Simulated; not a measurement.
## MgSe: one input, then a changed one

Structure from Materials Project entry mp-1018040 (possibly hypothetical), not relaxed further.

First run: DFT, PBE, PAW with the program's default frozen-core files, scalar-relativistic.

Command: `dft run input.yaml --threads 1 --pin off --max-ram 4096MiB --backend cpu --events-out ev --progress --plain --runs-dir out` The run took 54 s on 1 thread of Arm Neoverse V1, with other jobs on the host.

```yaml
crystal:
  lattice:
    - [4.2214672133, 0.0, 0.0]
    - [-2.1107336067, 3.655897848, 0.0]
    - [0.0, 0.0, 6.81671783]
  atoms:
    - { symbol: Mg, position: [0.6666666667, 0.3333333333, 0.49831224] }
    - { symbol: Mg, position: [0.3333333333, 0.6666666667, 0.99831224] }
    - { symbol: Se, position: [0.6666666667, 0.3333333333, 0.87668776] }
    - { symbol: Se, position: [0.3333333333, 0.6666666667, 0.37668776] }
kpoints:
  mp_grid: { grid: [7, 7, 4] }
  band_path:
    path:
      - [0.0, 0.0, 0.0]
      - [0.5, 0.0, 0.0]
      - [0.3333333333, 0.3333333333, 0.0]
      - [0.0, 0.0, 0.0]
      - [0.0, 0.0, 0.5]
      - [0.5, 0.0, 0.5]
      - [0.3333333333, 0.3333333333, 0.5]
      - [0.0, 0.0, 0.5]
      - [0.5, 0.0, 0.5]
    npoints: 14
scf:
  occupations: { method: fermi_dirac, width: 0.01 }
hamiltonian:
  xc: pbe
  pseudopotentials: { kind: paw }
output:
  forces: true
  stress: true
  eigenvalues: true
  efg: { contact_densities: true }
  populations: true
  bader: true
  dos: { projected: true, de: 0.2, e_range: [-14, 8] }
  write_density: true
  write_potential: true
  elf: true
  volumetric_format: npy
```

Result: converged; pressure 1.12 GPa; largest force 0.011 eV/Å; gap on the k mesh 2.67 eV (the mesh can miss the band edges); 6 SCF iterations.

The input is then changed:

```diff
@@ -27,5 +27,5 @@
 hamiltonian:
   xc: pbe
-  pseudopotentials: { kind: paw }
+  pseudopotentials: { kind: nc }
 output:
   forces: true
@@ -34,9 +34,3 @@
   efg: { contact_densities: true }
   populations: true
-  bader: true
-  dos: { projected: true, de: 0.2, e_range: [-14, 8] }
-  write_density: true
-  write_potential: true
-  elf: true
-  volumetric_format: npy
```

Q: Predict the outcome of the changed run.

A: It was refused before any iteration. The program says:
```
Error: output.efg without hamiltonian.pseudopotentials.kind: paw|paw_fr|all_electron or hamiltonian.pseudopotentials.kind: all_electron — the all-electron EFG reconstruction needs the PAW one-centre densities; drop the efg request, or set kind: paw (paw_fr under spin-orbit coupling) (under a functional that reads the kinetic-energy density, kind: paw is refused in some combinations and carries risks of its own in the rest: see hamiltonian.xc for the refusals and hamiltonian.pseudopotentials.kind for the risks, both in the input reference; kind: paw is refused beside gw.static_remainder)
```
